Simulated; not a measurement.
HgTe: Field gradients at the nuclei

The cell is a Materials Project structure (computed, not necessarily an observed phase) whose atoms were relaxed with r2SCAN, the cell held.

Space group P3_121 (No. 152); a = 4.6554, c = 10.4232 Å, γ = 120.00°.

| site | Wyckoff | site symmetry | x | y | z |
| --- | --- | --- | --- | --- | --- |
| Hg | 3a | .2. | 0.3140 | 0.3140 | 0.0000 |
| Te | 3b | .2. | 0.4879 | 0.4879 | 0.5000 |

One atom of each set is listed.

Computed with an electronic-structure code: DFT, r2SCAN, plane waves and PAW, scalar-relativistic, 500 eV cutoff, Γ-centred 8×8×4 k-points, Fermi–Dirac smearing 0.01 eV.

Conventions: |V_zz| ≥ |V_yy| ≥ |V_xx|, η = (V_xx − V_yy)/V_zz, C_Q = eQV_zz/h.

Hg-201: I = 3/2, Q = 387.0 mb. Quadrupole moments are those of Pyykkö's year-2017 table.

(1) What field gradients does the calculation give at each kind of site?

Results:

(1) 

| site | atoms | first shell | V_zz (10²¹ V/m²) | η | C_Q (MHz) |
| --- | --- | --- | --- | --- | --- |
| Hg | 3 | 2 Te at 2.71 Å, angle 169°; also 2 Te at 3.34 Å | -49.2 | 0.07 | -460 |
| Te | 3 | 2 Hg at 2.71 Å, angle 105°; also 2 Hg at 3.34 Å | -38.0 | 0.60 | – |

At Hg V_zz points along the line of its two bonds (within 1°). At Te V_zz stands upright on the plane of its two bonds (within 1°).

Te has no stable isotope with a ground-state quadrupole moment in the table, so no C_Q is given.

Spin–orbit coupling is left out, which by the program's warning shifts gradients at and beside heavy atoms such as Hg by some per cent, and by up to a factor of two.

The relaxation (2 steps) took 3.4 min of wall time (3.4 min of CPU time) and 1.2 GiB at its peak, on 1 thread of Arm Neoverse V2 (aarch64; 8 cores open to the job, memory cap 3.0 GiB, no GPU), a shared host with a load of 0.7 a core.
